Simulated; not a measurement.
# CsI: distorted cells

All numbers below come from DFT PBEsol, scalar-relativistic, plane waves, PAW.

Plane waves to 420 eV, a k mesh through Γ of 6×6×6 on the computed 2-atom cell and Gaussian smearing (0.02 eV); no spin polarisation.

Reference cell:

```
Cs I
1.0
     0.00000    3.90508    3.90508
     3.90508    0.00000    3.90508
     3.90508    3.90508    0.00000
Cs I
1 1
Cartesian
  0.0000 0.0000 0.0000
  3.9051 3.9051 3.9051
```

Each variant moves atoms of this cell by the vectors given, if any (Å), and then applies a symmetric strain (tensor components, Cartesian axes). The reference cell isn't relaxed at this level. Energies are per atom at zero smearing, counted from the lowest variant. Pressure is positive in compression.

1. strain (xx yy zz yz xz xy, %) -1.34 -1.34 -1.34 0.00 0.00 0.00
2. no strain; moves: I2 (-0.087, -0.047, -0.113)
3. strain (xx yy zz yz xz xy, %) -1.47 -1.47 -1.47 1.00 -1.00 -1.00; moves: Cs1 (-0.144, 0.144, 0.144); I2 (0.144, -0.144, -0.144)
4. strain (xx yy zz yz xz xy, %) 0.06 0.06 0.06 0.00 0.00 0.00
5. strain (xx yy zz yz xz xy, %) 2.21 1.40 2.60 -0.63 -0.29 1.00; moves: Cs1 (0.031, 0.025, -0.092); I2 (-0.031, -0.025, 0.092)
6. strain (xx yy zz yz xz xy, %) 1.47 1.47 1.47 0.00 0.00 0.00
7. strain (xx yy zz yz xz xy, %) 1.84 1.84 1.84 0.00 0.00 0.00
8. strain (xx yy zz yz xz xy, %) -6.87 2.14 -6.87 0.00 0.00 0.00

```tsv
result	ΔE (meV/atom)	P (GPa)	largest force (eV/Å)	gap on mesh (eV)
A	21.3	-0.88	0.00	3.69
B	6.4	-0.57	0.00	3.78
C	29.6	0.98	0.00	3.91
D	9.6	-0.51	0.10	3.79
E	17.7	-0.83	0.00	3.71
F	0.0	-0.24	0.00	3.86
G	53.5	0.50	0.43	3.93
H	28.2	-0.84	0.09	3.68
```

Q: Which variant gave which result?

A: A is 7, B is 4, C is 8, D is 2, E is 6, F is 1, G is 3, H is 5.

Spin-orbit coupling is left out, which matters for the bands of heavy elements.

This rock-salt form isn't the usual stable structure of the compound.

Run times: 8 timed runs behind this (PBEsol single point; inputs of 2 atoms) needed 1.3 to 12 s of wall time each (median 2 s), on one thread (processor not recorded). Launch command: `dft run input.yaml --threads 1 --pin off --max-ram 1331MiB --backend cpu --events-out ev --progress --plain --runs-dir out`. The program was a development build.
